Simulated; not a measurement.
ZrO$_{2}$: input, output and frames of a trajectory

These are results of DFT PBEsol, scalar-relativistic, plane waves, PAW, not measurements. Cutoff 420 eV, shifted (0.5, 0.5, 0.5 steps) 2×2×2 k-points, Fermi–Dirac smearing of 0.22 eV. The mesh is coarse. No spin polarisation.

18 atoms, starting at 1.10 times the perfect crystal's volume (space group Fm-3m, the cell as given, not relaxed at this level); Langevin thermostat at 2600 K (friction 0.05 fs⁻¹), fixed cell; 91 steps of 2 fs. The run is short and not equilibrated.

The run converged.

Command:
```bash
dft run input.yaml --threads 4 --pin off --max-ram 5120MiB --backend cpu --events-out ev --progress --plain --runs-dir out
```

Input:
```yaml
crystal:
  lattice:
    - [-2.6168300927, 2.6168300927, 5.2336601854]
    - [-5.2336601854, -2.6168300927, 2.6168300927]
    - [2.6168300927, -2.6168300927, 5.2336601854]
  atoms:
    - { symbol: Zr, position: [0.0, 0.0, 0.0] }
    - { symbol: Zr, position: [0.3333333333, 0.3333333333, 0.0] }
    - { symbol: Zr, position: [0.1666666667, 0.6666666667, 0.5] }
    - { symbol: Zr, position: [0.5, 0.0, 0.5] }
    - { symbol: Zr, position: [0.6666666667, 0.6666666667, 0.0] }
    - { symbol: Zr, position: [0.8333333333, 0.3333333333, 0.5] }
    - { symbol: O, position: [0.2916666667, 0.6666666667, 0.125] }
    - { symbol: O, position: [0.625, 0.0, 0.125] }
    - { symbol: O, position: [0.4583333333, 0.3333333333, 0.625] }
    - { symbol: O, position: [0.7916666667, 0.6666666667, 0.625] }
    - { symbol: O, position: [0.9583333333, 0.3333333333, 0.125] }
    - { symbol: O, position: [0.125, 1.0, 0.625] }
    - { symbol: O, position: [0.875, 0.0, 0.375] }
    - { symbol: O, position: [0.2083333333, 0.3333333333, 0.375] }
    - { symbol: O, position: [0.0416666667, 0.6666666667, 0.875] }
    - { symbol: O, position: [0.375, 0.0, 0.875] }
    - { symbol: O, position: [0.5416666667, 0.6666666667, 0.375] }
    - { symbol: O, position: [0.7083333333, 0.3333333333, 0.875] }
basis:
  ecutwfc: 420
kpoints:
  mp_grid: { grid: [2, 2, 2], shift: [0.5, 0.5, 0.5] }
hamiltonian:
  xc: pbesol
scf:
  occupations: { method: fermi_dirac, width: 0.2241 }
  lower_state_search: "off"
  convergence: { dr2_threshold: 1.0e-07 }
output:
  forces: true
  stress: true
md:
  timestep: 2.0
  n_steps: 91
  ensemble: nvt_langevin
  temperature: 2600.0
  initial_velocities: maxwell_boltzmann
  seed: 66992
  friction: 0.05
```

Output (its end):
```
...
SCF converged after 9 iterations
Free energy (F): -31528.246106 eV
Harris-Foulkes:  -31528.246106 eV  (|F-HF|=2.70e-9)
Internal energy: -31528.223012 eV  (E = F + TS)
E sigma→0 (E₀):  -31528.234559 eV
Entropy (-TS):   -0.023094 eV (-1.283 meV/atom)
Fermi energy:    12.046204 eV
--- Per-component energies (eV) ---
  E_band       = -577.111771
  E_kinetic    = 4104.126559
  E_local      = -7571.431505  (includes V_loc(G=0)·N_el)
  E_nonlocal   = 1045.357440
  E_hartree    = 2512.959687
  E_xc         = -1845.424363
  E_vxc        = -2274.904731  (∫ρ·V_xc dr)
  E_paw        = -19220.148936  (= ΣΔE_a)
  E_vpaw       = -906.207729  (= ΣTr[D̂ρ^β])
  E_aug_tail   = 0.029539  (compensation charges beyond the density's cutoff)
  E_ewald      = -10555.109211
  E_core_change = 1.417778  (= ΣΔE_core)
  E_smearing   = -0.023094  (= −TS)
  E_closure    = -0.000000  (closes the sum)
  Σ components = -31528.246106   (vs F -31528.246106, Δ=0.00e0)
--- Forces (eV/Å), atoms counted from 1 ---
  atom   1  Zr     0.76717072     1.45546364     0.09269409
  atom   2  Zr     1.62219249     4.06997040     0.99770440
  atom   3  Zr    -0.07832079     4.40763498    -0.29462884
  atom   4  Zr     1.25105408    -1.49032673    -0.63149980
  atom   5  Zr     0.19570987    -5.50501798     0.76985877
  atom   6  Zr    -0.66011026    -0.50854718    -2.17601241
  atom   7  O     -0.87228889     0.54789457    -0.63448357
  atom   8  O     -0.44150773    -0.43074013     0.65489885
  atom   9  O     -1.02706478     0.34394791     1.42343862
  atom  10  O      0.57549319     1.21829251    -1.07574279
  atom  11  O     -0.20530489     1.59228522     1.77313675
  atom  12  O     -3.40873868    -2.15502148    -0.71507658
  atom  13  O     -0.06418897    -1.00241426    -0.14940547
  atom  14  O      0.39695496    -0.37382673    -2.54458062
  atom  15  O      0.65594097    -1.25996498    -0.66704856
  atom  16  O      1.41983459    -1.74309089     1.67656555
  atom  17  O      0.32304447     0.29134943     0.58154789
  atom  18  O     -0.44982670     0.54211431     0.91865819
  max |Σ_I F_I| component: 4.37e-5 eV/Å
--- Stress (GPa, compression-positive) ---
       -2.153141       1.876596      -0.530755
        1.876595      -8.027024      -3.192626
       -0.530754      -3.192626      -1.207837
  P = ⅓ Tr σ = -3.7960 GPa (-37.960 kbar)
--- MD trajectory: 91 steps, t = 0.0 → 182.0 fs ---
  final state: T = 2219.8 K   F+E_penalty+E_count = -31528.24610594 eV   E_kin = 5.164784 eV
```

Frames along the run (Å, eV/Å; dE is the potential energy from the first frame):

```xyz
18
Lattice="-2.617 2.617 5.234 -5.234 -2.617 2.617 2.617 -2.617 5.234" Properties=species:S:1:pos:R:3:forces:R:3 pbc="T T T" time_fs=0.00 dE_eV=0.0000 T_K=2456
Zr    0.000    0.000    0.000    0.000    0.000    0.000
Zr   -2.617    0.000    2.617    0.000    0.000    0.000
Zr   -2.617   -2.617    5.234    0.000    0.000    0.000
Zr    0.000    0.000    5.234    0.000    0.000    0.000
Zr   -5.234    0.000    5.234    0.000    0.000    0.000
Zr   -2.617    0.000    7.850    0.000    0.000    0.000
O    -3.925   -1.308    3.925    0.003    0.003   -0.001
O    -1.308    1.308    3.925    0.003    0.003   -0.001
O    -1.308   -1.308    6.542    0.003    0.003   -0.001
O    -3.925   -1.308    9.159    0.003    0.003   -0.001
O    -3.925    1.308    6.542    0.003    0.003   -0.001
O    -3.925   -3.925    6.542    0.003    0.003   -0.001
O    -1.308    1.308    6.542   -0.003   -0.003    0.001
O    -1.308   -1.308    3.925   -0.003   -0.003    0.001
O    -1.308   -3.925    6.542   -0.003   -0.003    0.001
O     1.308   -1.308    6.542   -0.003   -0.003    0.001
O    -3.925   -1.308    6.542   -0.003   -0.003    0.001
O    -1.308   -1.308    9.159   -0.003   -0.003    0.001
18
Lattice="-2.617 2.617 5.234 -5.234 -2.617 2.617 2.617 -2.617 5.234" Properties=species:S:1:pos:R:3:forces:R:3 pbc="T T T" time_fs=16.00 dE_eV=4.0165 T_K=1561
Zr   -0.019    0.021    0.031   -1.467    0.665    0.048
Zr   -2.669    0.072    2.592   -0.177   -2.293    0.395
Zr   -2.655   -2.602    5.240    1.343   -0.907   -0.207
Zr   -0.022    0.048    5.334   -0.369    0.097    0.958
Zr   -5.293   -0.079    5.099   -0.252    2.258    0.499
Zr   -2.550    0.015    7.931   -1.345    1.483   -0.836
O    -3.919   -1.544    3.749   -1.057    2.088    1.567
O    -1.619    1.425    4.186    3.137   -2.946   -2.331
O    -1.045   -1.403    6.544   -2.719    1.282   -1.956
O    -3.920   -1.203    9.291    1.144   -2.683   -1.769
O    -3.688    1.293    6.612   -0.955    0.675   -2.165
O    -3.836   -3.911    6.397   -1.554   -0.337    3.026
O    -1.083    1.171    6.742   -0.448   -0.748   -2.038
O    -1.411   -1.459    3.705    0.583    1.832    1.949
O    -1.407   -3.897    6.475    1.765   -0.290    0.490
O     1.138   -1.389    6.597    3.698    2.102    0.228
O    -3.708   -1.335    6.469   -2.000    0.727    0.556
O    -1.461   -1.248    9.037    0.674   -3.006    1.585
18
Lattice="-2.617 2.617 5.234 -5.234 -2.617 2.617 2.617 -2.617 5.234" Properties=species:S:1:pos:R:3:forces:R:3 pbc="T T T" time_fs=34.00 dE_eV=6.0388 T_K=1439
Zr   -0.140   -0.008    0.113    1.685    2.209   -4.592
Zr   -2.740    0.130    2.634   -1.054   -1.426    0.743
Zr   -2.647   -2.596    5.225    2.504   -1.642    0.517
Zr    0.033    0.112    5.404    0.357   -0.655   -1.344
Zr   -5.267   -0.071    5.005   -1.496   -1.291    3.425
Zr   -2.628    0.141    7.892    0.157   -2.700   -0.533
O    -4.002   -1.330    3.642   -0.846   -1.218    2.774
O    -1.540    1.295    4.055    0.536   -1.198    0.095
O    -1.109   -1.376    6.534   -3.555    0.143   -1.537
O    -3.698   -1.257    9.430   -4.530    0.762   -3.349
O    -3.536    1.324    6.401   -0.992   -2.057    1.450
O    -3.899   -4.201    6.374    0.747    1.664    2.642
O    -0.915    0.981    6.748   -1.475    2.820   -0.293
O    -1.410   -1.467    3.520   -1.611    1.238    2.294
O    -1.248   -3.991    6.506    0.280    0.698    0.000
O     1.004   -1.377    6.502    4.910    1.105   -0.095
O    -3.716   -1.421    6.440   -1.709    0.176    0.945
O    -1.680   -1.486    9.244    6.091    1.373   -3.141
18
Lattice="-2.617 2.617 5.234 -5.234 -2.617 2.617 2.617 -2.617 5.234" Properties=species:S:1:pos:R:3:forces:R:3 pbc="T T T" time_fs=50.00 dE_eV=3.4821 T_K=2917
Zr   -0.247    0.042    0.133    2.792   -0.669   -3.584
Zr   -2.776    0.078    2.652   -0.413    0.343   -0.518
Zr   -2.578   -2.541    5.219    1.589   -0.505    1.129
Zr    0.081    0.216    5.387   -0.921    0.181   -1.151
Zr   -5.229   -0.121    4.947   -1.399    2.428    3.464
Zr   -2.687    0.130    7.955    1.068   -1.896   -1.264
O    -3.989   -1.218    3.856   -0.438   -1.241   -0.082
O    -1.414    1.379    3.921    1.104   -1.547   -0.251
O    -1.328   -1.199    6.425    1.311    0.037   -0.196
O    -3.920   -1.292    9.284    3.358   -0.601   -2.032
O    -3.620    1.232    6.394   -0.128   -0.414    0.665
O    -3.865   -4.241    6.478   -0.811    2.268    0.407
O    -0.837    1.322    6.663   -4.229    0.715   -0.342
O    -1.561   -1.477    3.526   -0.266    0.885    1.638
O    -1.157   -3.959    6.436    0.125    1.944    1.105
O     1.222   -1.241    6.425    0.476   -0.148    0.986
O    -3.709   -1.445    6.518   -2.358   -0.113    1.002
O    -1.320   -1.309    9.186   -0.860   -1.667   -0.977
18
Lattice="-2.617 2.617 5.234 -5.234 -2.617 2.617 2.617 -2.617 5.234" Properties=species:S:1:pos:R:3:forces:R:3 pbc="T T T" time_fs=66.00 dE_eV=5.9024 T_K=3029
Zr   -0.290    0.014    0.083    3.603   -2.079   -1.662
Zr   -2.884    0.127    2.681    2.461   -3.775   -3.353
Zr   -2.493   -2.414    5.137   -4.052   -4.867    6.995
Zr    0.070    0.271    5.278   -2.243    0.974   -0.874
Zr   -5.374   -0.159    4.830    2.290    1.188    7.219
Zr   -2.671    0.046    8.089    0.804    0.508   -3.835
O    -3.939   -1.251    4.079   -1.387    1.335   -1.698
O    -1.482    1.512    3.858    1.997   -1.283   -0.883
O    -1.290   -0.891    6.506    0.501   -0.892   -0.180
O    -3.737   -1.433    9.049   -0.049    2.707    0.549
O    -3.762    1.101    6.468    0.551    1.608   -0.278
O    -3.942   -4.112    6.539   -1.912   -0.531   -0.087
O    -0.967    1.652    6.457   -0.459   -0.790   -0.856
O    -1.624   -1.489    3.957    5.753    4.739   -5.947
O    -1.350   -3.743    6.593    0.331    1.345   -0.004
O     1.359   -1.110    6.301   -2.318   -2.943   -0.368
O    -3.794   -1.581    6.541   -1.084    0.573    0.779
O    -1.147   -1.282    8.866   -4.786    2.184    4.483
18
Lattice="-2.617 2.617 5.234 -5.234 -2.617 2.617 2.617 -2.617 5.234" Properties=species:S:1:pos:R:3:forces:R:3 pbc="T T T" time_fs=82.00 dE_eV=5.4026 T_K=3072
Zr   -0.221   -0.079    0.048    0.457    0.876   -0.657
Zr   -2.878    0.117    2.680    0.456   -0.144   -1.866
Zr   -2.550   -2.366    5.120    0.133   -0.486    1.385
Zr   -0.005    0.381    5.138   -2.018   -2.706    1.522
Zr   -5.475   -0.172    4.829    0.312    0.433    2.688
Zr   -2.614    0.051    8.052    0.002    4.314   -3.621
O    -4.209   -1.311    3.903    1.637    1.328    1.079
O    -1.375    1.253    3.892   -1.165    2.726   -1.819
O    -1.243   -0.737    6.564   -0.651   -1.103   -0.281
O    -3.629   -1.235    9.135   -5.451    0.515    1.735
O    -3.803    1.177    6.419    0.014    0.461   -0.571
O    -4.035   -3.988    6.644    0.330   -2.462   -2.152
O    -1.026    1.799    6.301    0.896   -0.484    0.606
O    -1.230   -1.068    3.879   -2.692   -1.853    0.238
O    -1.498   -3.563    6.761    0.350    0.269   -2.063
O     1.158   -1.190    6.243    0.266   -0.845    2.645
O    -3.834   -1.672    6.622    1.984    2.600   -2.321
O    -1.579   -1.319    8.833    5.141   -3.438    3.451
18
Lattice="-2.617 2.617 5.234 -5.234 -2.617 2.617 2.617 -2.617 5.234" Properties=species:S:1:pos:R:3:forces:R:3 pbc="T T T" time_fs=100.00 dE_eV=7.9378 T_K=3082
Zr   -0.197   -0.084    0.014    0.690    1.139   -0.095
Zr   -2.958    0.076    2.535    3.439   -0.475   -1.860
Zr   -2.697   -2.391    5.160    3.008   -1.509   -4.134
Zr   -0.102    0.377    5.074   -0.652   -1.752   -0.403
Zr   -5.535   -0.138    4.815   -0.584    2.177    1.448
Zr   -2.576    0.144    8.012   -0.532    0.334    0.442
O    -4.270   -1.276    3.840    1.814   -0.785    1.627
O    -1.273    1.186    3.444    0.561    4.709    4.346
O    -1.334   -0.688    6.528    0.156   -0.839   -0.727
O    -4.071   -0.958    9.186    4.092   -1.918   -0.781
O    -3.954    1.506    6.401    0.350   -2.908    0.115
O    -3.834   -4.083    6.595   -1.821   -1.929   -2.311
O    -0.964    1.778    6.148   -2.816   -0.039   -0.158
O    -1.131   -0.817    3.538   -0.595   -4.706    2.114
O    -1.443   -3.687    6.716   -0.231   -0.309   -2.750
O     1.168   -1.371    6.526   -1.601    1.245   -3.447
O    -3.559   -1.852    6.582   -4.114    4.138    5.320
O    -1.414   -1.586    9.031   -1.165    3.429    1.255
18
Lattice="-2.617 2.617 5.234 -5.234 -2.617 2.617 2.617 -2.617 5.234" Properties=species:S:1:pos:R:3:forces:R:3 pbc="T T T" time_fs=116.00 dE_eV=5.4902 T_K=3951
Zr   -0.175   -0.079    0.085   -1.763    0.906   -0.086
Zr   -2.999    0.091    2.306    1.292   -0.131   -0.955
Zr   -2.821   -2.421    5.071    2.306   -1.215    1.170
Zr   -0.201    0.281    4.962    0.972   -0.685    1.166
Zr   -5.453   -0.022    4.861   -1.159    4.582   -0.998
Zr   -2.567    0.157    7.993   -0.849   -2.549   -0.607
O    -4.187   -1.238    3.975    1.704   -0.705   -0.131
O    -0.905    1.352    3.425   -1.442   -0.940    4.081
O    -1.424   -0.797    6.328   -0.135   -1.377    0.343
O    -4.043   -1.108    9.134    0.409    0.446    1.556
O    -4.076    1.467    6.408    0.156   -3.298    0.331
O    -3.615   -4.366    6.404   -2.962    2.344   -3.026
O    -1.159    1.701    6.151   -0.362   -0.776    0.707
O    -1.186   -1.097    3.589   -1.043    0.043    1.879
O    -1.510   -3.746    6.474    1.964    1.297    0.543
O     1.119   -1.539    6.457   -0.512    2.879   -1.427
O    -3.586   -1.804    7.053    0.764   -0.140   -2.750
O    -1.333   -1.404    9.186    0.661   -0.680   -1.797
18
Lattice="-2.617 2.617 5.234 -5.234 -2.617 2.617 2.617 -2.617 5.234" Properties=species:S:1:pos:R:3:forces:R:3 pbc="T T T" time_fs=132.00 dE_eV=6.2695 T_K=1860
Zr   -0.203   -0.045    0.113    0.421    0.159   -1.912
Zr   -2.866   -0.008    2.124    0.883    1.045    1.795
Zr   -2.867   -2.431    5.057    4.320   -2.272    3.965
Zr   -0.261    0.287    4.904    3.249   -2.330    6.314
Zr   -5.350    0.107    4.894   -1.690    1.708    1.009
Zr   -2.457    0.083    8.009   -5.548   -2.835   -3.576
O    -3.925   -1.280    4.013   -3.394    3.326   -1.477
O    -0.991    1.471    3.766   -2.384    4.609   -4.253
O    -1.591   -0.972    6.224    1.127    0.187    1.206
O    -4.054   -1.237    9.267    0.677    0.447    1.296
O    -4.071    1.318    6.330   -0.030   -2.114    1.596
O    -3.694   -4.249    6.009    3.701    3.146    2.630
O    -1.237    1.600    6.333   -2.519   -0.390   -1.468
O    -1.159   -0.997    3.806   -1.371   -3.020   -2.813
O    -1.449   -3.667    6.478   -0.163   -1.465    0.193
O     0.896   -1.574    6.119    1.948    2.104    0.159
O    -3.557   -1.806    7.167   -0.490   -0.989   -2.857
O    -1.422   -1.212    9.267    1.263   -1.318   -1.807
18
Lattice="-2.617 2.617 5.234 -5.234 -2.617 2.617 2.617 -2.617 5.234" Properties=species:S:1:pos:R:3:forces:R:3 pbc="T T T" time_fs=148.00 dE_eV=4.3090 T_K=2245
Zr   -0.187   -0.012    0.022    0.719    1.473   -3.056
Zr   -2.724   -0.054    2.032   -0.101    1.000    1.716
Zr   -2.834   -2.522    5.105    1.302    2.652    1.083
Zr   -0.168    0.271    4.993   -2.711    0.576    0.081
Zr   -5.311    0.156    4.878   -1.914    0.232    2.744
Zr   -2.446    0.080    7.963   -1.816   -0.264   -2.162
O    -4.154   -1.210    4.114   -0.098   -0.454   -0.315
O    -1.249    1.558    3.596    0.879   -0.012   -0.771
O    -1.512   -1.009    6.267    0.475   -0.238    1.018
O    -4.162   -1.151    9.509    1.637   -0.447   -1.802
O    -3.981    1.257    6.417   -1.601   -0.438   -0.255
O    -3.646   -3.969    5.988   -2.170   -2.066    1.240
O    -1.522    1.595    6.255    1.837   -1.377    0.361
O    -1.196   -1.015    3.668   -0.083   -0.961   -0.609
O    -1.542   -3.872    6.704    2.601    1.684    1.216
O     0.834   -1.314    5.798    1.956   -2.392    2.131
O    -3.612   -1.684    7.157   -0.061    0.572   -0.951
O    -1.282   -1.240    9.198   -0.851    0.459   -1.670
18
Lattice="-2.617 2.617 5.234 -5.234 -2.617 2.617 2.617 -2.617 5.234" Properties=species:S:1:pos:R:3:forces:R:3 pbc="T T T" time_fs=166.00 dE_eV=4.6752 T_K=2296
Zr   -0.170    0.049   -0.123    1.054   -0.969   -1.673
Zr   -2.630   -0.028    2.048    3.517    3.205    1.740
Zr   -2.791   -2.625    5.129   -1.802    3.784    1.052
Zr   -0.195    0.341    5.101   -1.329   -0.812   -2.344
Zr   -5.290    0.249    4.933    0.799   -1.418    4.576
Zr   -2.467    0.047    7.920   -4.013    0.112   -3.487
O    -4.490   -1.267    4.275    2.621   -3.095   -1.279
O    -1.265    1.438    3.344   -0.806   -0.058    1.290
O    -1.394   -1.052    6.110    0.208   -1.111    1.849
O    -4.086   -1.202    9.609   -1.121    0.613   -2.681
O    -3.936    1.230    6.345   -1.329    0.452   -0.734
O    -3.703   -4.136    6.006    2.751    1.392   -0.154
O    -1.508    1.618    6.219    2.823   -1.402    0.400
O    -1.133   -1.119    3.647   -0.595   -0.435   -0.422
O    -1.316   -3.903    6.986   -0.889   -0.350   -0.961
O     1.076   -1.379    5.578   -2.634    1.117    3.321
O    -3.688   -1.516    7.000   -0.536   -0.734   -0.319
O    -1.444   -1.308    8.936    1.282   -0.290   -0.172
18
Lattice="-2.617 2.617 5.234 -5.234 -2.617 2.617 2.617 -2.617 5.234" Properties=species:S:1:pos:R:3:forces:R:3 pbc="T T T" time_fs=182.00 dE_eV=4.1246 T_K=2220
Zr   -0.077    0.032   -0.123    0.767    1.455    0.093
Zr   -2.573    0.032    2.071    1.622    4.070    0.998
Zr   -2.726   -2.624    5.161   -0.078    4.408   -0.295
Zr   -0.302    0.352    5.025    1.251   -1.490   -0.632
Zr   -5.227    0.384    4.988    0.196   -5.505    0.770
Zr   -2.537    0.070    7.926   -0.660   -0.509   -2.176
O    -4.223   -1.435    4.322   -0.872    0.548   -0.634
O    -1.255    1.465    3.427   -0.442   -0.431    0.655
O    -1.258   -1.355    6.151   -1.027    0.344    1.423
O    -4.120   -1.372    9.396    0.575    1.218   -1.076
O    -3.820    1.174    6.113   -0.205    1.592    1.773
O    -3.204   -4.184    6.063   -3.409   -2.155   -0.715
O    -1.390    1.457    6.323   -0.064   -1.002   -0.149
O    -1.178   -1.238    3.798    0.397   -0.374   -2.545
O    -1.141   -3.940    6.963    0.656   -1.260   -0.667
O     0.976   -1.324    5.577    1.420   -1.743    1.677
O    -3.806   -1.431    6.872    0.323    0.291    0.582
O    -1.379   -1.437    8.711   -0.450    0.542    0.919
```

Wall-clock times with 18 atoms in the input: PBEsol single point, 1.2 s; PBEsol dynamics run, 1.7 min. They ran on 4 threads (processor not recorded). Each time covers all that its run computed. The program was a development build.
